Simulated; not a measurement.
**CuCl: convergence with the PAW cutoff**

One table from this session's results is given with a row withheld; the runs are named, their logs left out.

Computed with an electronic-structure code (DFT, PBE, PAW with the program's default frozen-core files, scalar-relativistic, unless a step's input says otherwise).

### The starting structure

The structure is cubic, space group F-43m (No. 216). Conventional cell: a = 5.420 Å, b = 5.420 Å, c = 5.420 Å, α = 90.00°, β = 90.00°, γ = 90.00°. Cu (site symmetry -43m) has 4 Cl at 2.35 Å as nearest neighbours. Around Cl (site symmetry -43m) lie 4 Cu at 2.35 Å.

Coordinates:

```xyz
2
Lattice="0.0000 2.7101 2.7101 2.7101 0.0000 2.7101 2.7101 2.7101 0.0000" Properties=species:S:1:pos:R:3 pbc="T T T"
Cu    0.0000    0.0000    0.0000
Cl    4.0652    4.0652    4.0652
```

The cell comes from a crystallographic database entry that wasn't checked; take it as a given geometry, which may be far from equilibrium.

Atoms are numbered in the order of the input: Cu1, Cl2.

Set-up of the first run:

Input file input.yaml:

```yaml
crystal:
  lattice:
    - [0.0, 2.7101, 2.7101]
    - [2.7101, 0.0, 2.7101]
    - [2.7101, 2.7101, 0.0]
  atoms:
    - { symbol: Cu, position: [0.0, 0.0, 0.0] }
    - { symbol: Cl, position: [0.75, 0.75, 0.75] }
kpoints:
  mp_grid: { grid: [11, 11, 11] }
scf:
  occupations: { method: fermi_dirac, width: 0.03 }
hamiltonian:
  xc: pbe
  pseudopotentials: { kind: paw }
output:
  forces: true
  stress: true
  eigenvalues: true
  efg: { contact_densities: true }
basis:
  ecutwfc: 200
```

Among the steps run: With PAW files, cutoff 200 eV; With PAW files, cutoff 250 eV; With PAW files, cutoff 350 eV; With PAW files, cutoff 500 eV; With PAW files, cutoff 800 eV.

One table of the session follows, with a row left open; its other results are not shown here.

| cutoff (eV) | pressure (GPa) | gap on the k mesh (eV) |
| --- | --- | --- |
| 200 | 0.30 | 2.15 |
| 250 | 1.56 | 0.90 |
| 350 | ? | ? |
| 500 | 0.10 | 0.53 |
| 800 | 0.10 | 0.53 |

**Question.** Estimate the row for cutoff (eV) = 350.

Worked estimate for «pressure (GPa)». A straight line through the neighbours (250, 1.56) and (500, 0.10) gives 1.56 + (0.10 − 1.56) × (350 − 250) / (500 − 250) = 0.98; a parabola fitted to 4 rows on both sides gives 0.58.

The run gave: pressure (GPa): 0.14; gap on the k mesh (eV): 0.54. In «pressure (GPa)» the line misses by +0.84 and the parabola by +0.44. The values bend between the rows more than so simple an estimate can follow.

Energies are those extrapolated to zero smearing.

Caveats from the session: These are semilocal Kohn-Sham gaps, which aren't the measured quantity. Warnings in the runs' records: cutoff below recommended.

Run times: 5 timed runs behind this (inputs of 2 atoms) needed 3.3 to 9.1 s of wall time each (median 5.3 s), on one thread (processor not recorded). The program was a development build.
